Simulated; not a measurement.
# Two states of CrF$_{2}$

```yaml
crystal:
  lattice:
    - [4.72676, 0.00000, 0.00000]
    - [0.00000, 9.42556, 0.00000]
    - [-0.39634, 0.00000, 3.47862]
  atoms:
    - { symbol: Cr, position: [0.00000, 0.00000, 0.00000] }
    - { symbol: Cr, position: [0.00000, 0.50000, 0.00000] }
    - { symbol: Cr, position: [0.50000, 0.25000, 0.50000] }
    - { symbol: Cr, position: [0.50000, 0.75000, 0.50000] }
    - { symbol: F, position: [0.29700, 0.14850, 0.04400] }
    - { symbol: F, position: [0.29700, 0.64850, 0.04400] }
    - { symbol: F, position: [0.20300, 0.39850, 0.45600] }
    - { symbol: F, position: [0.20300, 0.89850, 0.45600] }
    - { symbol: F, position: [0.70300, 0.35150, 0.95600] }
    - { symbol: F, position: [0.70300, 0.85150, 0.95600] }
    - { symbol: F, position: [0.79700, 0.10150, 0.54400] }
    - { symbol: F, position: [0.79700, 0.60150, 0.54400] }
```

The numbers come from plane-wave PAW DFT: PBE, with U_eff = 1.27 eV on Cr d (atomic projectors), 420 eV, 4×2×5 Γ-centred k points, fermi-dirac occupations (width 0.1 eV). Nothing was relaxed.

State A: Cr1 up, Cr2 down, Cr3 up, Cr4 down (collinear spin). State B: Cr1 down, Cr2 down, Cr3 down, Cr4 down (collinear spin).

Task: Compare the two self-consistent states.

Result: They are level within 1 meV an atom.

```csv
state,free energy (meV/atom),largest moment in a small sphere (μB),net moment (μB/cell),gap on mesh (eV),pressure (GPa),largest force (eV/Å)
A,0.8,3.06,0.00,1.42,4.5,0.13
B,0.0,3.08,16.00,1.07,4.7,0.12
```

Origin: a database entry at a rescaled volume. Caveats: an odd or shifted mesh can miss the band edges, so this level's true gap may be smaller.

Timing: of two timed runs behind this (inputs of 12 atoms), the shorter took 86 s of wall time and the longer 2 min, on 2 threads (processor not recorded). The program was a development build.
